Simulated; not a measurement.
A plane-wave DFT run (scalar-relativistic PAW potentials unless the input names others): input and command.

```yaml
crystal:
  lattice:
    - [-2.6290792935, 2.6290792935, 1.4373335862]
    - [2.6290792935, -2.6290792935, 1.4373335862]
    - [2.6290792935, 2.6290792935, -1.4373335862]
  atoms:
    - { symbol: Ge, position: [0.25, 0.75, 0.5] }
    - { symbol: Ge, position: [0.5, 0.5, 0.0] }
basis:
  ecutwfc: 420
kpoints:
  mp_grid: { grid: [16, 16, 16] }
hamiltonian:
  xc: lda+u
scf:
  occupations: { method: gaussian, width: 0.1 }
  max_iter: 100
output:
  forces: true
  eigenvalues: true
  stress: true
```

```bash
dft run input.yaml --threads 1 --pin off --max-ram 2560MiB --backend cpu --events-out ev --progress --plain --runs-dir out
```

Task: What is wrong with this input?

Result: The program refuses it, because of an unknown functional (hamiltonian.xc: "pbe" → "lda+u"). With the sound run's settings it is accepted.

Abridged log:
```
Error: YAML parse error: error: line 14 column 7: hamiltonian.xc: unknown variant `lda+u`, expected one of `lda`, `lda-pw`, `pw92`, `pbe`, `pbesol`, `rpbe`, `revpbe`, `blyp`, `pbe0`, `revpbe0`, `b3lyp`, `b3lyp5`, `hse06`, `wpbeh`, `hiss`, `lc_wpbe`, `cam_b3lyp`, `hf`, `r2scan`, `r2scanh`, `r2scan0`, `r2scan50`
  --> <input>:14:7
   |
12 |   mp_grid: { grid: [16, 16, 16] }
13 | hamiltonian:
14 |   xc: lda+u
   |       ^ hamiltonian.xc: unknown variant `lda+u`, expected one of `lda`, `lda-pw`, `pw92`, `pbe`, `pbesol`, `rpbe`, `revpbe`, `blyp`, `pbe0`, `revpbe0`, `b3lyp`, `b3lyp5`, `hse06`, `wpbeh`, `hiss`, `lc_wpbe`, `cam_b3lyp`, `hf`, `r2scan`, `r2scanh`, `r2scan0`, `r2scan50`
15 | scf:
16 |   occupations: { method: gaussian, width: 0.1 }
   |
```